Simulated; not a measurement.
How far is PAW off for CsAu?

```xyz
2
Lattice="4.2580 0.0000 0.0000 0.0000 4.2580 0.0000 0.0000 0.0000 4.2580" Properties=species:S:1:pos:R:3 pbc="T T T"
Cs    2.1290    2.1290    2.1290
Au    0.0000    0.0000    0.0000
```

Atom numbers follow the list: Cs1, Au2.

The conventional cell has a = 4.258 Å, b = 4.258 Å, c = 4.258 Å, α = 90.00°, β = 90.00°, γ = 90.00°. Cs (atom 1) is surrounded by 8 Au at 3.69 Å. Around Au (atom 2) lie 8 Cs at 3.69 Å.

Structure: COD 1517937, as refined from experiment and not relaxed.

Spin–orbit coupling is left out, though it moves levels of the heavy atoms by tenths of an eV or more.

Levels of theory: DFT, PBE, PAW with the program's default frozen-core files, scalar-relativistic; DFT, PBE, all-electron LAPW, scalar-relativistic.

For PAW: a Γ-centred 10×10×10 k mesh, Fermi–Dirac smearing of 0.05 eV, cutoff 420 eV, no spin polarisation. LAPW targets a basis error of 0.5 meV/atom. The runs share mesh, smearing and spin set-up. Plane-wave (PAW) pressures include the program's estimate of the Pulay term.

Stress and pressure are positive in compression.

Levels count from the top of the valence band.

PAW results:

```tsv
quantity	PAW
pressure (GPa)	0.98
band gap (eV)	0.971
highest filled level at R (eV)	0.000
lowest empty level at R (eV)	1.575
highest filled level at X (eV)	-0.890
lowest empty level at X (eV)	0.971
```

**Question.** What does LAPW (all electrons) give for the same quantities?

**Answer.** 
```tsv
quantity	LAPW
pressure (GPa)	0.98
band gap (eV)	0.972
highest filled level at R (eV)	0.000
lowest empty level at R (eV)	1.576
highest filled level at X (eV)	-0.889
lowest empty level at X (eV)	0.972
```

Of two timed runs behind this (inputs of 2 atoms), the shorter took 17 s of wall time and the longer 29 s, on one thread (processor not recorded). The program was a development build.
